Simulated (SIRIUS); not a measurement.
# SiO2 (Ama2) in SIRIUS: reference runs

Aim: a first look at SiO2 with PBE, on the cell as given.

Program: SIRIUS 7.12.0. These are calculated values, not measurements. Logs are shortened: lines on timing, memory, paths and dates and some standing lists are left out, and cuts for length are marked. The log counts tension as positive stress, the text compression.

## (1) The structure

The structure is orthorhombic, space group Ama2 (No. 40). The conventional cell has a = 8.277 Å, b = 8.809 Å, c = 4.962 Å, α = 90.00°, β = 90.00°, γ = 90.00°. Si (site symmetry 1) has 4 O at 1.61 Å as nearest neighbours. Around O (site symmetry 1) lie 2 Si at 1.61 Å. O (site symmetry 2) is surrounded by 2 Si at 1.61 Å. O (site symmetry m) is surrounded by 2 Si at 1.61 Å.

The cell comes from a database or a generator and needn't be the stable form of this composition.

## (2) Single point, PBE

sirius.json reads:

```json
{
  "control": {
    "processing_unit": "cpu",
    "verbosity": 2,
    "num_bands_to_print": 44,
    "print_forces": true,
    "print_stress": true
  },
  "parameters": {
    "electronic_structure_method": "pseudopotential",
    "xc_functionals": ["XC_GGA_X_PBE", "XC_GGA_C_PBE"],
    "gk_cutoff": 9.2,
    "pw_cutoff": 18.4,
    "ngridk": [4, 6, 6],
    "shiftk": [0, 0, 0],
    "smearing": "fermi_dirac",
    "smearing_width": 0.0018374661,
    "num_bands": 44,
    "num_mag_dims": 0,
    "num_dft_iter": 100,
    "energy_tol": 1e-08,
    "density_tol": 1e-06
  },
  "iterative_solver": {
    "type": "davidson",
    "min_tolerance": 1e-10
  },
  "mixer": {
    "type": "anderson",
    "beta": 0.7,
    "max_history": 8
  },
  "settings": {
    "tol_ne": 1e-10,
    "pseudo_grid_cutoff": 6.5
  },
  "unit_cell": {
    "lattice_vectors": [
      [1.0, 0.0, 0.0],
      [0.0, 0.532113812638, 0.299745971771],
      [0.0, -0.532113812638, 0.299745971771]
    ],
    "lattice_vectors_scale": 15.6413765738,
    "atom_coordinate_units": "lattice",
    "atom_types": ["Si", "O"],
    "atom_files": {
      "Si": "Si.json",
      "O": "O.json"
    },
    "atoms": {
      "Si": [
        [0.06267094, 0.65976343, 0.33132652],
        [0.56267094, 0.33132652, 0.65976343],
        [0.43732906, 0.65976343, 0.33132652],
        [0.93732906, 0.33132652, 0.65976343]
      ],
      "O": [
        [0.95668027, 0.96807212, 0.53467447],
        [0.5, 0.39658322, 0.39658322],
        [0.04331973, 0.53467447, 0.96807212],
        [0.75, 0.42638748, 0.73876801],
        [0.45668027, 0.53467447, 0.96807212],
        [0.25, 0.73876801, 0.42638748],
        [0.54331973, 0.96807212, 0.53467447],
        [0.0, 0.39658322, 0.39658322]
      ]
    }
  }
}
```

Potentials or basis: PseudoDojo 0.4.1 PBE standard (scalar relativistic).

Started as:

```
upf_to_json Si.upf
upf_to_json O.upf
OMP_NUM_THREADS=4 sirius.scf --input=sirius.json --output=out.json --task=0
```

Standard output:

```text
[info] SIRIUS version : 7.12.0
[info] number of MPI ranks           : 1
[info] MPI grid                      : 1 1
[info] maximum number of OMP threads : 4
[fft] FFT context for density and potential
[fft] =====================================
[fft]   comm size                             : 1
[fft]   plane wave cutoff                     : 18.4
[fft]   grid size                             : 96 60 60   total : 345600
[fft]   grid limits                           : -47 48   -29 30   -29 30
[fft]   number of G-vectors within the cutoff : 64193
[fft]   local number of G-vectors             : 64193
[fft]   number of G-shells                    : 17015
[fft] FFT context for coarse grid
[fft] =====================================
[fft]   comm size                             : 1
[fft]   plane wave cutoff                     : 18.4
[fft]   grid size                             : 96 60 60   total : 345600
[fft]   grid limits                           : -47 48   -29 30   -29 30
[fft]   number of G-vectors within the cutoff : 64193
[fft]   local number of G-vectors             : 64193
[fft]   number of G-shells                    : 17015
[unit cell] lattice vectors
[unit cell]   a1 :      15.6413765738      0.0000000000      0.0000000000
[unit cell]   a2 :       0.0000000000      8.3229925236      4.6884396209
[unit cell]   a3 :       0.0000000000     -8.3229925236      4.6884396209
[unit cell] reciprocal lattice vectors
[unit cell]   b1 :       0.4017028346      0.0000000000     -0.0000000000
[unit cell]   b2 :      -0.0000000000      0.3774595069      0.6700721152
[unit cell]   b3 :       0.0000000000     -0.3774595069      0.6700721152
[unit cell] unit cell volume :      1220.71083561 [a.u.^3]
[unit cell] 1/sqrt(omega)    :         0.02862158
[unit cell] MT volume        :         0.00000000 ( 0.00%)
[unit cell] IT volume        :      1220.71083561 (100.00%)
[unit cell] number of atom types : 2
[unit cell] type id : 0 symbol : Si mt_radius :  15.090000 num_atoms : 4
[unit cell] type id : 1 symbol :  O mt_radius :   9.350000 num_atoms : 8
[unit cell] total number of atoms : 12
[unit cell] number of symmetry classes : 4
[unit cell] number of PAW atoms : 0
[unit cell] atom id  type id  class id             position                      vector_field
[unit cell] ------------------------------------------------------------------------------------------
[unit cell]      0        0        0      0.06267   0.65976   0.33133      0.00000   0.00000   0.00000
[unit cell]      1        0        0      0.56267   0.33133   0.65976      0.00000   0.00000   0.00000
[unit cell]      2        0        0      0.43733   0.65976   0.33133      0.00000   0.00000   0.00000
[unit cell]      3        0        0      0.93733   0.33133   0.65976      0.00000   0.00000   0.00000
[unit cell]      4        1        1      0.95668   0.96807   0.53467      0.00000   0.00000   0.00000
[unit cell]      5        1        2      0.50000   0.39658   0.39658      0.00000   0.00000   0.00000
[unit cell]      6        1        1      0.04332   0.53467   0.96807      0.00000   0.00000   0.00000
[unit cell]      7        1        3      0.75000   0.42639   0.73877      0.00000   0.00000   0.00000
[unit cell]      8        1        1      0.45668   0.53467   0.96807      0.00000   0.00000   0.00000
[unit cell]      9        1        3      0.25000   0.73877   0.42639      0.00000   0.00000   0.00000
[unit cell]     10        1        1      0.54332   0.96807   0.53467      0.00000   0.00000   0.00000
[unit cell]     11        1        2      0.00000   0.39658   0.39658      0.00000   0.00000   0.00000
[unit cell] atom id         position (Cartesian, a.u.)
[unit cell] ---------------------------------------------
[unit cell]      0       0.980260    2.733578    4.646665
[unit cell]      1       8.800948   -2.733578    4.646665
[unit cell]      2       6.840429    2.733578    4.646665
[unit cell]      3      14.661117   -2.733578    4.646665
[unit cell]      4      14.963796    3.607165    7.045537
[unit cell]      5       7.820688    0.000000    3.718713
[unit cell]      6       0.677580   -3.607165    7.045537
[unit cell]      7      11.731032   -2.599941    5.462761
[unit cell]      8       7.143108   -3.607165    7.045537
[unit cell]      9       3.910344    2.599941    5.462761
[unit cell]     10       8.498268    3.607165    7.045537
[unit cell]     11       0.000000    0.000000    3.718713
[unit cell] class id : 0 atom id : 0 1 2 3
[unit cell] class id : 1 atom id : 4 6 8 10
[unit cell] class id : 2 atom id : 5 11
[... 395 lines left out ...]
[find] Total energy                   :    -149.81553675 (Ha),    -299.63107350 (Ry)
[find] Free energy (E-TS)             :    -149.81553675 (Ha),    -299.63107350 (Ry)
[find] band gap (eV)                  :       5.83837324
[find] Efermi                         :       0.17978080
[ground_state] === stress tensor components [kbar] ===
[ground_state] === stress_kin ===
[ground_state] -15747.925565    0.000000    0.000000
[ground_state]     0.000000-15761.010661    0.000000
[ground_state]     0.000000    0.000000-15731.720131
[ground_state] === stress_har ===
[ground_state] -5423.623428    0.000000    0.000000
[ground_state]     0.000000-5115.180865    0.000000
[ground_state]     0.000000    0.000000-5012.764773
[ground_state] === stress_ewald ===
[ground_state]  5793.965917    0.000000    0.000000
[ground_state]     0.000000 6216.745046    0.000000
[ground_state]     0.000000    0.000000 6250.149212
[ground_state] === stress_vloc ===
[ground_state]  8276.153067    0.000000    0.000000
[ground_state]     0.000000 7556.675923    0.000000
[ground_state]     0.000000    0.000000 7394.569917
[ground_state] === stress_xc ===
[ground_state]  1218.325027    0.000000    0.000000
[ground_state]     0.000000 1218.837928    0.000000
[ground_state]     0.000000    0.000000 1218.117274
[ground_state] === stress_core ===
[ground_state]  1669.255366    0.000000    0.000000
[ground_state]     0.000000 1669.062743    0.000000
[ground_state]     0.000000    0.000000 1669.212220
[ground_state] === stress_nonloc ===
[ground_state]  4174.384145    0.000000    0.000000
[ground_state]     0.000000 4176.144377    0.000000
[ground_state]     0.000000    0.000000 4171.305716
[ground_state] === stress_us_nl ===
[ground_state]  4174.384145    0.000000    0.000000
[ground_state]     0.000000 4176.144377    0.000000
[ground_state]     0.000000    0.000000 4171.305716
[ground_state] === stress_total ===
[ground_state]   -39.465471    0.000000    0.000000
[ground_state]     0.000000  -38.725511    0.000000
[ground_state]     0.000000    0.000000  -41.130565
[ground_state] ==== total Forces in Ha/bohr =====
[ground_state] atom:    0, force:       0.0000995      0.0001493      0.0000370
[ground_state] atom:    1, force:       0.0000995     -0.0001493      0.0000370
[ground_state] atom:    2, force:      -0.0000995      0.0001493      0.0000370
[ground_state] atom:    3, force:      -0.0000995     -0.0001493      0.0000370
[ground_state] atom:    4, force:      -0.0031992     -0.0029292      0.0002130
[ground_state] atom:    5, force:       0.0000000      0.0000000     -0.0044953
[ground_state] atom:    6, force:       0.0031992      0.0029292      0.0002130
[ground_state] atom:    7, force:       0.0000000      0.0003298      0.0039952
[ground_state] atom:    8, force:      -0.0031992      0.0029292      0.0002130
[ground_state] atom:    9, force:       0.0000000     -0.0003298      0.0039952
[ground_state] atom:   10, force:       0.0031992     -0.0029292      0.0002130
[ground_state] atom:   11, force:       0.0000000      0.0000000     -0.0044953
[ground_state] ==== ultrasoft contribution from Qij =====
[ground_state] atom:    0, force:       0.0000000      0.0000000      0.0000000
[ground_state] atom:    1, force:       0.0000000      0.0000000      0.0000000
[ground_state] atom:    2, force:       0.0000000      0.0000000      0.0000000
[ground_state] atom:    3, force:       0.0000000      0.0000000      0.0000000
[ground_state] atom:    4, force:       0.0000000      0.0000000      0.0000000
[ground_state] atom:    5, force:       0.0000000      0.0000000      0.0000000
[ground_state] atom:    6, force:       0.0000000      0.0000000      0.0000000
[ground_state] atom:    7, force:       0.0000000      0.0000000      0.0000000
[ground_state] atom:    8, force:       0.0000000      0.0000000      0.0000000
[ground_state] atom:    9, force:       0.0000000      0.0000000      0.0000000
[ground_state] atom:   10, force:       0.0000000      0.0000000      0.0000000
[ground_state] atom:   11, force:       0.0000000      0.0000000      0.0000000
[ground_state] ==== non-local contribution from Beta-projector =====
[ground_state] atom:    0, force:       0.0021845     -0.0015993      0.0011994
[ground_state] atom:    1, force:       0.0021845      0.0015993      0.0011994
[ground_state] atom:    2, force:      -0.0021845     -0.0015993      0.0011994
[ground_state] atom:    3, force:      -0.0021845      0.0015993      0.0011994
[ground_state] atom:    4, force:       0.3266097      0.2654145     -0.0246824
[ground_state] atom:    5, force:       0.0000000      0.0000000      0.4391951
[ground_state] atom:    6, force:      -0.3266097     -0.2654145     -0.0246824
[ground_state] atom:    7, force:       0.0000000     -0.0653748     -0.3918560
[ground_state] atom:    8, force:       0.3266097     -0.2654145     -0.0246824
[ground_state] atom:    9, force:       0.0000000      0.0653748     -0.3918560
[ground_state] atom:   10, force:      -0.3266097      0.2654145     -0.0246824
[ground_state] atom:   11, force:       0.0000000      0.0000000      0.4391951
[ground_state] ==== contribution from local potential =====
[ground_state] atom:    0, force:      -0.0529642      0.0346046      0.0092048
[ground_state] atom:    1, force:      -0.0529642     -0.0346046      0.0092048
[ground_state] atom:    2, force:       0.0529642      0.0346046      0.0092048
[ground_state] atom:    3, force:       0.0529642     -0.0346046      0.0092048
[ground_state] atom:    4, force:       1.1551673      0.9925935     -0.1446985
[ground_state] atom:    5, force:       0.0000000      0.0000000      1.7694235
[ground_state] atom:    6, force:      -1.1551673     -0.9925935     -0.1446985
[ground_state] atom:    7, force:       0.0000000     -0.3273165     -1.4986873
[ground_state] atom:    8, force:       1.1551673     -0.9925935     -0.1446985
[ground_state] atom:    9, force:       0.0000000      0.3273165     -1.4986873
[ground_state] atom:   10, force:      -1.1551673      0.9925935     -0.1446985
[ground_state] atom:   11, force:       0.0000000      0.0000000      1.7694235
[ground_state] ==== contribution from core density =====
[ground_state] atom:    0, force:      -0.0001549      0.0001427     -0.0000763
[ground_state] atom:    1, force:      -0.0001549     -0.0001427     -0.0000763
[ground_state] atom:    2, force:       0.0001549      0.0001427     -0.0000763
[ground_state] atom:    3, force:       0.0001549     -0.0001427     -0.0000763
[ground_state] atom:    4, force:      -0.0081903     -0.0066562      0.0005961
[ground_state] atom:    5, force:       0.0000000      0.0000000     -0.0110374
[ground_state] atom:    6, force:       0.0081903      0.0066562      0.0005961
[ground_state] atom:    7, force:       0.0000000      0.0016085      0.0098761
[ground_state] atom:    8, force:      -0.0081903      0.0066562      0.0005961
[ground_state] atom:    9, force:       0.0000000     -0.0016085      0.0098761
[ground_state] atom:   10, force:       0.0081903     -0.0066562      0.0005961
[ground_state] atom:   11, force:       0.0000000      0.0000000     -0.0110374
[ground_state] ==== Ewald forces from ions =====
[ground_state] atom:    0, force:       0.0510341     -0.0329986     -0.0102909
[ground_state] atom:    1, force:       0.0510341      0.0329986     -0.0102909
[ground_state] atom:    2, force:      -0.0510341     -0.0329986     -0.0102909
[ground_state] atom:    3, force:      -0.0510341      0.0329986     -0.0102909
[ground_state] atom:    4, force:      -1.4767859     -1.2542811      0.1689979
[ground_state] atom:    5, force:       0.0000000      0.0000000     -2.2020766
[ground_state] atom:    6, force:       1.4767859      1.2542811      0.1689979
[ground_state] atom:    7, force:       0.0000000      0.3914126      1.8846625
[ground_state] atom:    8, force:      -1.4767859      1.2542811      0.1689979
[ground_state] atom:    9, force:       0.0000000     -0.3914126      1.8846625
[ground_state] atom:   10, force:       1.4767859     -1.2542811      0.1689979
[ground_state] atom:   11, force:       0.0000000      0.0000000     -2.2020766
[~DFT_ground_state] local op. applied: 68451
[~DFT_ground_state] evp. work count: 6363.78
[~DFT_ground_state] number of iterative solver steps: 2483
```

It took 3.4 min on 4 threads of Intel Xeon 6975P-C (Granite Rapids), shared host; peak memory 3 GiB.

What came out:

```
Free energy            : -4076.6884 eV
Pressure               : 4.0 GPa
Largest force          : 0.231 eV/Å
Band gap on the k mesh : 5.84 eV
```

Forces on the atoms (eV/Å):
```
Si   0.005  0.008  0.002
Si   0.005 -0.008  0.002
Si  -0.005  0.008  0.002
Si  -0.005 -0.008  0.002
O   -0.165 -0.151  0.011
O    0.000  0.000 -0.231
O    0.165  0.151  0.011
O    0.000  0.017  0.205
O   -0.165  0.151  0.011
O    0.000 -0.017  0.205
O    0.165 -0.151  0.011
O    0.000  0.000 -0.231
```

Stress tensor (GPa, compression positive):
```
3.95 0.00 0.00
0.00 3.87 0.00
0.00 0.00 4.11
```
